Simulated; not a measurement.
## Th3Sb4: do the settings matter for the field gradients?

Cell: a structure deposited in the COD.

Space group I-43d (No. 220); a = 9.3840 Å.

| site | Wyckoff | site symmetry | x | y | z |
| --- | --- | --- | --- | --- | --- |
| Th | 12a | -4.. | 0.3750 | 0.0000 | 0.2500 |
| Sb | 16c | .3. | 0.0830 | 0.0830 | 0.0830 |

One atom of each set is listed; the run and its k-mesh use a cell of 14 atoms with edges of 8.13, 8.13, 8.13 Å.

Reference run. All values are calculated (DFT, PBE, plane waves and PAW, scalar-relativistic, 420 eV cutoff, Γ-centred 5×5×5 k-points, Fermi–Dirac smearing 0.05 eV), not measured.

Problem. The input is changed as follows: `basis.ecutwfc`: not typed → 22.0 Ry; `hamiltonian.hubbard`: not typed → {sites: [{species: Th, l: f, u_eff: 2.0}], double_counting: fll}; `scf.initial_density.chi_scale`: not typed → 0.0. What happens to V_zz (10²¹ V/m²) and η?

Solution. 

```
site  V_zz reference  η reference  V_zz changed  η changed
  Th           -2.42         0.00         -1.79       0.00
  Sb           -4.08         0.00         -4.33       0.00
```

The largest change of V_zz is on Th, from -2.42 to -1.79. In per cent, |V_zz| changes by -26 on Th, +6 on Sb (all sites that start above 2). SCF iterations: 7 and 8. New warnings: cutoff below recommended, filled band counts differ across k points. In the changed run the cutoff of 299 eV lies below the one recommended for these PAW files, so its values aren't converged ones.

On the reference run: The largest force is 0.3 eV/Å, so the atoms aren't at the calculated equilibrium and relaxing them would move these values. The run finds no gap above 0.1 eV (a metal, or nearly one), so the gradients can move by 10 % or more with the k-mesh. Spin–orbit coupling is left out, which shifts gradients on Th by tens of per cent. With these PAW files V_zz is typically within 2 to 3 % of all-electron values, but misses above 10 % occur on Sb. Semilocal functionals make gaps too small and can close them, so the real compound need not be a metal.

Cost: of two timed runs behind this (inputs of 14 atoms), the shorter needed 68 s of wall time and the longer 93 s, on one thread of Arm Neoverse V2. Launch command: `dft run input.yaml --threads 1 --pin off --max-ram 3072MiB --backend cpu --events-out ev --progress --plain --runs-dir out`. The hosts were shared with other jobs. The program was a development build.
